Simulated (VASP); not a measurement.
# SnO2 (Cassiterite) (P4_2/mnm) in VASP: a series of runs

Runs on SnO2 (Cassiterite). Level: LDA. Tasks: single point.

Program: VASP 6.6.1. These are calculated values, not measurements. Logs are shortened: lines on timing, memory, paths and dates and some standing lists are left out, and cuts for length are marked.

## 1. The structure

Symmetry: P4_2/mnm, No. 136, tetragonal system. Conventional cell: a = 4.738 Å, b = 4.738 Å, c = 3.187 Å, α = 90.00°, β = 90.00°, γ = 90.00°. Sn (site symmetry mmm) is surrounded by 6 O at 2.05 to 2.06 Å. O (site symmetry m2m) has 3 Sn at 2.05 to 2.06 Å as nearest neighbours.

## 2. Single point, LDA

INCAR reads:

```
SYSTEM = SnO2
PREC = Accurate
ENCUT = 250
EDIFF = 1E-7
ISMEAR = 0
SIGMA = 0.05
LREAL = .False.
LASPH = .True.
NELM = 100
ALGO = Normal
ISIF = 2
LWAVE = .False.
LCHARG = .False.
GGA = CA
NBANDS = 35
ADDGRID = .False.
```

KPOINTS reads:

```
Automatic mesh
0
Gamma
  3 3 4
  0 0 0
```

POSCAR reads:

```
SnO2
1.0
    4.7380000000      0.0000000000      0.0000000000
    0.0000000000      4.7380000000      0.0000000000
    0.0000000000      0.0000000000      3.1865000000
Sn O
2 4
Direct
    0.5000000000      0.5000000000      0.5000000000
    0.0000000000      0.0000000000      0.0000000000
    0.8071000000      0.1929000000      0.5000000000
    0.6929000000      0.6929000000      0.0000000000
    0.1929000000      0.8071000000      0.5000000000
    0.3071000000      0.3071000000      0.0000000000
```

Potentials or basis: VASP PAW LDA potentials, release 64 (Sn_d, O).

On the command line:

```sh
cat potpaw_LDA.64/Sn_d/POTCAR potpaw_LDA.64/O/POTCAR > POTCAR
mpirun -np 1 vasp_std > vasp.out
```

OUTCAR:

```text
SYSTEM = SnO2
   PREC = Accurate
   ENCUT = 250
   EDIFF = 1E-7
   ISMEAR = 0
   LREAL = .False.
   LASPH = .True.
   NELM = 100
   ISIF = 2
   GGA = CA

 Found      9 irreducible k-points:

 Following reciprocal coordinates:
            Coordinates               Weight
  0.000000  0.000000  0.000000      1.000000
  0.333333  0.000000  0.000000      4.000000
  0.333333  0.333333  0.000000      4.000000
  0.000000  0.000000  0.250000      2.000000
  0.333333  0.000000  0.250000      8.000000
  0.333333  0.333333  0.250000      8.000000
   k-points           NKPTS =      9   k-points in BZ     NKDIM =      9   number of bands    NBANDS=     35
   number of dos      NEDOS =    301   number of ions     NIONS =      6
   total plane-waves  NPLWV =   9216
   dimension x,y,z NGX =    24 NGY =   24 NGZ =   16
   dimension x,y,z NGXF=    48 NGYF=   48 NGZF=   32
   ions per type =               2   4
   NGX,Y,Z   is equivalent  to a cutoff of   8.42,  8.42,  8.35 a.u.
   NGXF,Y,Z  is equivalent  to a cutoff of  16.84, 16.84, 16.70 a.u.
 SYSTEM =  SnO2
   PREC   = accura    normal or accurate (medium, high low for compatibility)
   ISTART =      0    job   : 0-new  1-cont  2-samecut
   ICHARG =      2    charge: 1-file 2-atom 10-const
   ISPIN  =      1    spin polarized calculation?
   LNONCOLLINEAR =      F non collinear calculations
   LSORBIT =      F    spin-orbit coupling
   LASPH  =      T    aspherical Exc in radial PAW
   ENCUT  =  250.0 eV  18.37 Ry    4.29 a.u.   6.11  6.11  4.11*2*pi/ulx,y,z
   NELM   =    100;   NELMIN=  2; NELMDL= -5     # of ELM steps
   EDIFF  = 0.1E-06   stopping-criterion for ELM
   LREAL  =      F    real-space projection
   EDIFFG = 0.1E-05   stopping-criterion for IOM
   NSW    =      0    number of steps for IOM
   IBRION =     -1    ionic relax: 0-MD 1-quasi-New 2-CG
   NFREE  =      0    steps in history (QN), initial steepest desc. (CG)
   ISIF   =      2    stress and relaxation
   ISYM   =      2    0-nonsym 1-usesym 2-fastsym
   POTIM  = 0.5000    time-step for ionic-motion
   TEBEG  =    0.0;   TEEND  =   0.0 temperature during run
   PSTRESS=    0.0 pullay stress
   NELECT =      52.0000    total number of electrons
   NUPDOWN=      -1.0000    fix difference up-down
   EMIN   =  10.00;   EMAX   =-10.00  energy-range for DOS
   EFERMI =   0.00;   METHOD = LEGACY
   ISMEAR =     0;   SIGMA  =   0.05  broadening in eV -4-tet -1-fermi 0-gaus
   EFERMI_NEDOS =   21; number of points for ismear=-14 and -15
   IALGO  =     38    algorithm
   IMIX   =      4    mixing-type and parameters
     AMIX     =   0.40;   BMIX     =  1.00
     AMIX_MAG =   1.60;   BMIX_MAG =  1.00
  volume/ion in A,a.u.               =      11.92        80.45
  Fermi-wavevector in a.u.,A,eV,Ry     =   1.472000  2.781677 29.480903  2.166785
  Thomas-Fermi vector in A             =   2.587068
   LORBIT       =      0    0 simple, 1 ext, 2 COOP (PROOUT), +10 PAW based schemes
   GGA     = CA    functional components
   LHFCALC =     F    Hartree Fock is set to
   AEXX    =    0.0000 exact exchange contribution
   IVDW    =     0    specifies the selected vdW correction
   LEPSILON=     F    determine dielectric tensor
   LRPA    =     F    only Hartree local field effects (RPA)
 non-spin polarized calculation
 Gauss-broadening in eV      SIGMA  =   0.05
  energy-cutoff  :      250.00
  volume of cell :       71.53
 maximum number of plane-waves:       656
   NGX = 13   NGY = 13   NGZ =  9

 number of electron      52.0000048 magnetization

 Free energy of the ion-electron system (eV)
  ---------------------------------------------------
  ext. energy  EPLUGINS =         0.00000000
  ---------------------------------------------------
  free energy    TOTEN  =       -43.65608830 eV

  energy without entropy =      -43.65608830  energy(sigma->0) =      -43.65608830

 E-fermi :   6.0309     XC(G=0): -11.8048

 val. band max:        5.7851355823   @ k =   0.0000   0.0000   0.0000
 cond. band min:       6.8018689692   @ k =   0.0000   0.0000   0.0000
 fundamental gap:      1.0167333868
 Fermi energy:         6.0308517841

 k-point     1 :       0.0000    0.0000    0.0000
  band No.  band energies     occupation
      1     -15.1923      2.00000
      2     -14.3887      2.00000
      3     -14.0333      2.00000
      4     -14.0195      2.00000
      5     -14.0195      2.00000
      6     -13.9460      2.00000
      7     -13.8781      2.00000
      8     -13.7825      2.00000
      9     -13.7427      2.00000
     10     -13.7427      2.00000
     11     -13.1956      2.00000
     12     -11.4326      2.00000
     13     -11.4326      2.00000
     14      -9.5051      2.00000
     15      -2.4515      2.00000
     16       1.6171      2.00000
     17       1.6171      2.00000
     18       1.7831      2.00000
     19       2.6024      2.00000
     20       3.7072      2.00000
     21       3.8032      2.00000
     22       4.5340      2.00000
     23       4.5340      2.00000
     24       4.8755      2.00000
     25       4.8755      2.00000
     26       5.7851      2.00000
     27       6.8019      0.00000
     28      11.8670      0.00000
     29      11.8995      0.00000
     30      11.8995      0.00000
     31      16.0387      0.00000
     32      16.2530      0.00000
     33      17.9340      0.00000
     34      17.9340      0.00000
     35      18.4579      0.00000

 k-point     2 :       0.3333    0.0000    0.0000
  band No.  band energies     occupation
      1     -15.0175      2.00000
      2     -14.5943      2.00000
      3     -14.0382      2.00000
      4     -14.0380      2.00000
      5     -14.0137      2.00000
      6     -14.0133      2.00000
      7     -13.8512      2.00000
      8     -13.8032      2.00000
      9     -13.7502      2.00000
     10     -13.7500      2.00000
     11     -12.8798      2.00000
     12     -12.0181      2.00000
     13     -10.8069      2.00000
     14      -9.8355      2.00000
     15      -1.7502      2.00000
     16       0.1388      2.00000
     17       2.1321      2.00000
     18       2.1505      2.00000
     19       3.0891      2.00000
     20       3.2415      2.00000
     21       3.5041      2.00000
     22       4.1354      2.00000
     23       4.5651      2.00000
     24       4.5816      2.00000
     25       4.9967      2.00000
     26       5.3620      2.00000
     27       8.8066      0.00000
     28      11.0758      0.00000
     29      12.3660      0.00000
     30      12.5682      0.00000
     31      16.8016      0.00000
     32      17.0200      0.00000
     33      17.2729      0.00000
     34      17.8890      0.00000
     35      18.3632      0.00000

 k-point     3 :       0.3333    0.3333    0.0000
  band No.  band energies     occupation
      1     -14.9825      2.00000
      2     -14.7833      2.00000
      3     -14.0280      2.00000
      4     -14.0213      2.00000
      5     -14.0143      2.00000
      6     -14.0110      2.00000
      7     -13.8355      2.00000
      8     -13.8113      2.00000
      9     -13.7496      2.00000
     10     -13.7420      2.00000
     11     -12.4533      2.00000
     12     -11.5216      2.00000
     13     -11.3535      2.00000
     14     -10.3561      2.00000
     15      -0.9454      2.00000
     16       0.3941      2.00000
     17       1.7129      2.00000
     18       2.4393      2.00000
     19       2.7475      2.00000
     20       2.8696      2.00000
     21       3.4786      2.00000
     22       4.0231      2.00000
     23       4.5253      2.00000
     24       4.6001      2.00000
     25       4.8621      2.00000
     26       5.0983      2.00000
     27       9.7696      0.00000
     28      10.7999      0.00000
     29      12.8672      0.00000
     30      12.9718      0.00000
     31      16.4075      0.00000
     32      17.0064      0.00000
     33      17.8095      0.00000
     34      17.8601      0.00000
     35      18.0461      0.00000

 k-point     4 :       0.0000    0.0000    0.2500
  band No.  band energies     occupation
      1     -14.9021      2.00000
      2     -14.5468      2.00000
      3     -14.5468      2.00000
      4     -14.0828      2.00000
      5     -13.9607      2.00000
      6     -13.9221      2.00000
      7     -13.8532      2.00000
      8     -13.8076      2.00000
      9     -13.8076      2.00000
     10     -13.7858      2.00000
     11     -12.8969      2.00000
     12     -10.5738      2.00000
     13     -10.5738      2.00000
     14     -10.0216      2.00000
     15      -2.5030      2.00000
     16       0.9188      2.00000
     17       1.4311      2.00000
     18       2.1072      2.00000
     19       2.1072      2.00000
     20       2.8309      2.00000
     21       2.8309      2.00000
     22       2.9935      2.00000
     23       3.1456      2.00000
     24       4.7971      2.00000
     25       4.7971      2.00000
     26       5.2609      2.00000
     27       9.4128      0.00000
     28      12.7078      0.00000
     29      14.0571      0.00000
     30      14.0571      0.00000
     31      14.4443      0.00000
     32      17.5014      0.00000
     33      17.5847      0.00000
     34      17.5848      0.00000
     35      18.0220      0.00000

 k-point     5 :       0.3333    0.0000    0.2500
  band No.  band energies     occupation
      1     -14.8906      2.00000
      2     -14.7353      2.00000
      3     -14.3847      2.00000
      4     -14.1242      2.00000
      5     -13.9159      2.00000
      6     -13.9143      2.00000
      7     -13.8367      2.00000
      8     -13.8097      2.00000
      9     -13.7996      2.00000
     10     -13.7889      2.00000
     11     -12.5452      2.00000
     12     -11.4974      2.00000
     13     -10.1983      2.00000
     14      -9.7974      2.00000
     15      -1.7418      2.00000
     16       0.0769      2.00000
     17       0.6202      2.00000
     18       0.8859      2.00000
     19       2.4472      2.00000
     20       2.6356      2.00000
     21       3.6212      2.00000
     22       4.0160      2.00000
     23       4.0907      2.00000
     24       4.7544      2.00000
     25       4.8179      2.00000
     26       5.2251      2.00000
     27      10.3894      0.00000
     28      12.1720      0.00000
     29      14.2654      0.00000
     30      14.3829      0.00000
     31      14.7363      0.00000
     32      16.0718      0.00000
     33      17.8019      0.00000
     34      18.0142      0.00000
     35      18.3124      0.00000

 k-point     6 :       0.3333    0.3333    0.2500
  band No.  band energies     occupation
      1     -14.8297      2.00000
      2     -14.6418      2.00000
      3     -14.5570      2.00000
      4     -14.2912      2.00000
      5     -13.9156      2.00000
      6     -13.8997      2.00000
      7     -13.8270      2.00000
      8     -13.8107      2.00000
      9     -13.8052      2.00000
     10     -13.7978      2.00000
     11     -12.0750      2.00000
     12     -11.2569      2.00000
     13     -10.6453      2.00000
     14     -10.0603      2.00000
     15      -1.4671      2.00000
     16      -0.8784      2.00000
     17       1.1998      2.00000
     18       1.9774      2.00000
     19       2.0136      2.00000
     20       2.3243      2.00000
     21       2.9449      2.00000
     22       4.2609      2.00000
     23       4.2861      2.00000
     24       4.6575      2.00000
     25       4.8677      2.00000
     26       5.1747      2.00000
     27      10.5881      0.00000
     28      11.3883      0.00000
     29      14.4462      0.00000
     30      14.5022      0.00000
     31      14.9801      0.00000
     32      16.5209      0.00000
     33      16.8439      0.00000
     34      17.8962      0.00000
     35      18.2351      0.00000

 [... further k-points ...]

------------------------ aborting loop because EDIFF is reached ----------------------------------------

  FORCE on cell =-STRESS in cart. coord.  units (eV):
  Direction    XX          YY          ZZ          XY          YZ          ZX
  --------------------------------------------------------------------------------------
  -------------------------------------------------------------------------------------
  Total      -41.0869670    -41.0869670    -38.2078244      0.0000000      0.0000000      0.0000000
  in kB     -920.2601801   -920.2601801   -855.7735441      0.0000000      0.0000000      0.0000000
  external PRESSURE =    -898.7646348 kB  Pullay stress =       0.0000000 kB

 VOLUME and BASIS-vectors are now :
 -----------------------------------------------------------------------------
  energy-cutoff  :      250.00
  volume of cell :       71.53
      direct lattice vectors                 reciprocal lattice vectors
     4.738000000  0.000000000  0.000000000     0.211059519  0.000000000  0.000000000
     0.000000000  4.738000000  0.000000000     0.000000000  0.211059519  0.000000000
     0.000000000  0.000000000  3.186500000     0.000000000  0.000000000  0.313823945

 POSITION                                       TOTAL-FORCE (eV/Angst)
 -----------------------------------------------------------------------------------
      2.36900      2.36900      1.59325         0.000000      0.000000      0.000000
      0.00000      0.00000      0.00000         0.000000      0.000000      0.000000
      3.82404      0.91396      1.59325        -0.233319      0.233319      0.000000
      3.28296      3.28296      0.00000         0.233319      0.233319      0.000000
      0.91396      3.82404      1.59325         0.233319     -0.233319      0.000000
      1.45504      1.45504      0.00000        -0.233319     -0.233319     -0.000000
 -----------------------------------------------------------------------------------
    total drift:                                0.000000     -0.000000     -0.000000

  FREE ENERGIE OF THE ION-ELECTRON SYSTEM (eV)
  ---------------------------------------------------
  free  energy   TOTEN  =       -43.6560882996 eV

  energy  without entropy=      -43.6560882996  energy(sigma->0) =      -43.65608830
```

Run time: 5.3 s. Hardware: 1 thread of Intel Xeon Platinum 8488C (Sapphire Rapids), shared host; peak memory 0.12 GiB.

The run converged, but a check on its numbers failed (symmetry, net force, bounds or a known fault of this set-up), so they aren't taken as properties of the crystal.

Caveat: the k mesh is coarse (spacing up to 0.49 Å⁻¹), so the values aren't converged; the cutoff lies under the usual one of these potentials, so the numbers hold a large basis-set error; the pressure on the cell as given is tens of GPa; spin-orbit coupling is left out, which moves the levels of the heavy elements.

## 3. Single point, LDA

Changes to INCAR since step 2:

```diff
@@ -2,3 +2,3 @@
 PREC = Accurate
-ENCUT = 250
+ENCUT = 300
 EDIFF = 1E-7
```

KPOINTS is that of step 2.

POSCAR is that of step 2.

Potentials or basis: VASP PAW LDA potentials, release 64 (Sn_d, O).

On the command line:

```sh
cat potpaw_LDA.64/Sn_d/POTCAR potpaw_LDA.64/O/POTCAR > POTCAR
mpirun -np 1 vasp_std > vasp.out
```

OUTCAR:

```text
SYSTEM = SnO2
   PREC = Accurate
   ENCUT = 300
   EDIFF = 1E-7
   ISMEAR = 0
   LREAL = .False.
   LASPH = .True.
   NELM = 100
   ISIF = 2
   GGA = CA

 Found      9 irreducible k-points:

 Following reciprocal coordinates:
            Coordinates               Weight
  0.000000  0.000000  0.000000      1.000000
  0.333333  0.000000  0.000000      4.000000
  0.333333  0.333333  0.000000      4.000000
  0.000000  0.000000  0.250000      2.000000
  0.333333  0.000000  0.250000      8.000000
  0.333333  0.333333  0.250000      8.000000
   k-points           NKPTS =      9   k-points in BZ     NKDIM =      9   number of bands    NBANDS=     35
   number of dos      NEDOS =    301   number of ions     NIONS =      6
   total plane-waves  NPLWV =  14112
   dimension x,y,z NGX =    28 NGY =   28 NGZ =   18
   dimension x,y,z NGXF=    56 NGYF=   56 NGZF=   36
   ions per type =               2   4
   NGX,Y,Z   is equivalent  to a cutoff of   9.82,  9.82,  9.39 a.u.
   NGXF,Y,Z  is equivalent  to a cutoff of  19.65, 19.65, 18.78 a.u.
 SYSTEM =  SnO2
   PREC   = accura    normal or accurate (medium, high low for compatibility)
   ISTART =      0    job   : 0-new  1-cont  2-samecut
   ICHARG =      2    charge: 1-file 2-atom 10-const
   ISPIN  =      1    spin polarized calculation?
   LNONCOLLINEAR =      F non collinear calculations
[... 55 lines left out ...]

 val. band max:        5.8910750810   @ k =   0.0000   0.0000   0.0000
 cond. band min:       6.9449143970   @ k =   0.0000   0.0000   0.0000
 fundamental gap:      1.0538393160
 Fermi energy:         6.1898494031

 k-point     1 :       0.0000    0.0000    0.0000
  band No.  band energies     occupation
      1     -15.1547      2.00000
      2     -14.3849      2.00000
      3     -14.0723      2.00000
      4     -14.0570      2.00000
      5     -14.0570      2.00000
      6     -13.9668      2.00000
[... 217 lines left out ...]
     34      17.8529      0.00000
     35      18.1567      0.00000

 [... further k-points ...]
[... 5 lines left out ...]
  --------------------------------------------------------------------------------------
  -------------------------------------------------------------------------------------
  Total      -19.4413190    -19.4413190    -18.0721441      0.0000000      0.0000000      0.0000000
  in kB     -435.4439619   -435.4439619   -404.7773740      0.0000000      0.0000000      0.0000000
  external PRESSURE =    -425.2217659 kB  Pullay stress =       0.0000000 kB

 VOLUME and BASIS-vectors are now :
 -----------------------------------------------------------------------------
  energy-cutoff  :      300.00
  volume of cell :       71.53
      direct lattice vectors                 reciprocal lattice vectors
     4.738000000  0.000000000  0.000000000     0.211059519  0.000000000  0.000000000
     0.000000000  4.738000000  0.000000000     0.000000000  0.211059519  0.000000000
     0.000000000  0.000000000  3.186500000     0.000000000  0.000000000  0.313823945

 POSITION                                       TOTAL-FORCE (eV/Angst)
 -----------------------------------------------------------------------------------
      2.36900      2.36900      1.59325         0.000000      0.000000      0.000000
      0.00000      0.00000      0.00000         0.000000      0.000000      0.000000
      3.82404      0.91396      1.59325        -0.040193      0.040193      0.000000
      3.28296      3.28296      0.00000         0.040193      0.040193      0.000000
      0.91396      3.82404      1.59325         0.040193     -0.040193      0.000000
      1.45504      1.45504      0.00000        -0.040193     -0.040193      0.000000
 -----------------------------------------------------------------------------------
    total drift:                                0.000000      0.000000      0.000000

  FREE ENERGIE OF THE ION-ELECTRON SYSTEM (eV)
  ---------------------------------------------------
  free  energy   TOTEN  =       -42.7701539062 eV

  energy  without entropy=      -42.7701539062  energy(sigma->0) =      -42.77015391
```

Run time: 7.9 s. Hardware: 1 thread of Intel Xeon Platinum 8488C (Sapphire Rapids), shared host; peak memory 0.12 GiB.

The run converged, but a check on its numbers failed (symmetry, net force, bounds or a known fault of this set-up), so they aren't taken as properties of the crystal.

Caveat: the k mesh is coarse (spacing up to 0.49 Å⁻¹), so the values aren't converged; the cutoff lies under the usual one of these potentials, so the numbers hold a large basis-set error; the pressure on the cell as given is tens of GPa; spin-orbit coupling is left out, which moves the levels of the heavy elements.

(Continued in part 2 of 2.)
